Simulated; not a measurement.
## CsHgBr3: computed properties

Level of theory: DFT PBEsol, scalar-relativistic, plane waves, PAW.

Settings: cutoff 420 eV, Γ-centred mesh 6×6×6 on the computed 5-atom cell, Gaussian smearing of 0.10 eV; no spin polarisation.

The structure is relaxed at this level of theory with its symmetry kept. Whether it is the stable form of this composition wasn't checked.

```
CELL_PARAMETERS angstrom
5.53395 0.00000 0.00000
0.00000 5.53395 0.00000
0.00000 0.00000 5.53395
ATOMIC_POSITIONS crystal
Cs 0.00000 0.00000 0.00000
Hg 0.50000 0.50000 0.50000
Br 0.00000 0.50000 0.50000
Br 0.50000 0.00000 0.50000
Br 0.50000 0.50000 0.00000
```

```
Space group                                                                           : Pm-3m (No. 221)
Volume per atom                                                                       : 33.89 Å³
Formation energy from the elements' standard states (Br, Hg as crystals; uncorrected) : -1.009 eV/atom
Kohn–Sham band gap                                                                    : none (metal)
Density of states at the Fermi level                                                  : 0.12 states/eV per cell (so small that it hangs on the mesh: a semimetal, or crossings between mesh points)
Löwdin character within 0.5 eV of the Fermi level                                     : Br 4p 76 %, Hg 5d 12 %, Hg 6s 9 %
Bulk modulus                                                                          : 28.9 GPa
Its pressure derivative                                                               : 5.2
Bader charges (e)                                                                     : Cs (1 in the cell) 0.85, Hg (1 in the cell) 0.60, Br (3 in the cell) -0.49
```

Spin-orbit coupling is left out, which matters for the bands of heavy elements.

Symmetry holds off the tilts and polar distortions that many cubic perovskites undergo.

Time and hardware: 12 of the runs behind this took 1.7 to 51 s of wall time each (median 5.4 s), on 1 to 4 threads of Arm Neoverse V1 or Arm Neoverse V2 (where recorded). For example: PBEsol single point (8 runs), 4.7 to 51 s each on one thread; PBEsol cell relaxation, 17 s on one thread. Launch command of the longest: `dft run input.yaml --threads 1 --pin off --max-ram 2560MiB --backend cpu --events-out ev --progress --plain --runs-dir out`. The times give a sense of scale, and aren't a controlled comparison. Some hosts were shared with other jobs. The program was a development build.
